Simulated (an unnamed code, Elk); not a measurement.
# Core-level binding energy of Lu in LuH2

```
CELL_PARAMETERS angstrom
0.00000 2.51650 2.51650
2.51650 0.00000 2.51650
2.51650 2.51650 0.00000
ATOMIC_POSITIONS crystal
Lu 0.00000 0.00000 0.00000
H 0.25000 0.25000 0.25000
H 0.75000 0.75000 0.75000
```

The cell is entry 9009021 of the Crystallography Open Database, unrelaxed.

Computed with Elk 11.2.3 (with local patches); functional PBEsol, scalar-relativistic. Settings: a Γ-centred 7×7×7 k mesh, Fermi–Dirac smearing of 0.027 eV, R·Kmax = 7, lmax = 8, sphere radii Lu 2.60, H 1.30 bohr, no spin polarisation. Methods: all-electron APW+lo with Dirac cores.

Spin–orbit coupling is left out of the bands (the Dirac cores keep it), which matters for the heavy atoms. Elk's basis wasn't converged run by run.

Part or all of an electron is taken from a core state of atom 1 (Lu) and put into the lowest empty bands, so the cell stays neutral. The hole repeats at 3.6 Å and is shared by both spins, which makes its energy higher than that of a spin-polarised hole, most of all for deep s shells.

| hole | ground-state level below the Fermi level (eV) | ΔE per electron (eV) | level below the new Fermi level (eV) | valence charge drawn into the sphere (e) |
| --- | --- | --- | --- | --- |
| 0.50 in 3d5/2 | 1555.78 | 1567.81 | 1579.96 | 0.375 |
| 0.75 in 3d5/2 | 1555.78 | 1573.84 | 1592.18 | 0.586 |
| 1.00 in 3d5/2 | 1555.78 | 1579.85 | 1604.06 | ? |

Q: Fill in "valence charge drawn into the sphere (e)" for the row "1.00 in 3d5/2".

A: 0.811.

Q: Which two entries should agree by Slater's transition-state argument, and do they?

A: The level at half a hole and the energy of the whole hole: 1579.96 against 1579.85 eV, a difference of 0.10 eV. The whole hole costs 24.1 eV more than the depth of the ground-state level.

Q: What does the unnamed code give on PAW files with a hole dataset, in the same cell and mesh (cutoff 420 eV, files made under PBE, valence without spin)?

A: 4d 191.46 eV, 3d 1599.76 eV. For p, d and f shells these are weighted means of the spin–orbit lines, which lie above the line of higher j. 

Q: Replace the atom by Hf (the equivalent core). How alike is the screening?

A: The sphere gains 0.820 e over the ground state, against 0.811 e of valence charge with the whole hole.

Wall time of the runs with 3 atoms in the input: unnamed code (2 runs), 3.3 to 3.4 s each. They ran on one thread of Arm Neoverse V1. The times give a sense of scale. The hosts were shared with other jobs. The unnamed code was a development build.
